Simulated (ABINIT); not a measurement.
Crystal: NbC (Niobocarbide).

```xyz
2
Lattice="0.0000 2.2346 2.2346 2.2346 0.0000 2.2346 2.2346 2.2346 0.0000" Properties=species:S:1:pos:R:3 pbc="T T T"
Nb    0.0000    0.0000    0.0000
C     2.2346    2.2346    2.2346
```

Base run:

- Program: ABINIT 10.8.3 (patched build)
- Functional: LDA
- Potentials or basis: JTH PAW LDA v2.0
- Cutoff: 544 eV
- k mesh: 10 × 10 × 10
- Occupations: fermi-dirac, width 0.05 eV
- Spin: no spin polarisation

Its results: band gap on the k mesh none (metal or under the smearing width); pressure -9.7 GPa.

The run is repeated on the same cell with these changes: k mesh from 10 × 10 × 10 to 4 × 4 × 4. What comes out?

Band gap on the k mesh none (metal or under the smearing width); pressure -8.0 GPa.

Caveats: some runs use coarse meshes.

Wall-clock times with 2 atoms in the input: LDA single point, 2.9 s on one thread of Arm Neoverse V2; LDA band structure, 32 s on one thread of Arm Neoverse V1. This isn't a like-for-like benchmark. The hosts were shared with other jobs, which can slow a run.
